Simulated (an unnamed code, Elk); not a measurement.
Convergence of ZrRh

```
CELL_PARAMETERS angstrom
3.29500 0.00000 0.00000
0.00000 3.29500 0.00000
0.00000 0.00000 3.29500
ATOMIC_POSITIONS crystal
Zr 0.50000 0.50000 0.50000
Rh 0.00000 0.00000 0.00000
```

Atom numbers follow the list: Zr1, Rh2.

Conventional cell: a = 3.295 Å, b = 3.295 Å, c = 3.295 Å, α = 90.00°, β = 90.00°, γ = 90.00°. Zr (atom 1) is surrounded by 8 Rh at 2.85 Å. Rh (atom 2) is surrounded by 8 Zr at 2.85 Å.

The cell is COD entry 1523579, as deposited and not checked against the literature; nothing was relaxed.

Spin polarisation is left out, and whether a magnetic state lies lower isn't shown here.

Sphere radii of the base run: Zr 2.48, Rh 2.48 bohr.

All numbers below come from DFT, PBE, all-electron APW+lo, Dirac cores, scalar-relativistic bands (Elk 11.2.3 with local patches).

Numerical set-up: a Γ-centred 9×9×9 k mesh, Fermi–Dirac smearing of 0.0272 eV, R·Kmax = 8 on the mean sphere radius, lmax = 10, no spin polarisation; the unnamed code's LAPW agrees with Elk's plain run of this crystal in finding no gap (where the two part, Elk's levels and gaps are left out). One setting is then changed at a time.

```csv
k mesh,free energy less the base's (meV/atom),Zr1 1s below the Fermi level (eV),charge in the sphere of Zr1 (e),loops,basis size at Γ
9×9×9 (base),0.0,17812.11,37.644,19,178
2×2×2,?,17812.07,37.752,18,178
4×4×4,-5.5,17811.85,37.627,19,178
7×7×7,?,17812.14,37.647,17,178
13×13×13,-10.1,17812.11,37.644,18,178
```

**Question.** Give the missing entry: row "7×7×7", column "free energy less the base's (meV/atom)".

**Answer.** 13.3.

**Question.** Give the missing entry: row "2×2×2", column "free energy less the base's (meV/atom)".

**Answer.** 335.

Wall time of the runs with 2 atoms in the input: unnamed code, 31 s. They ran on one thread of Arm Neoverse V1 or Arm Neoverse V2 (where recorded). Some hosts were shared, and the unnamed code was a development build.
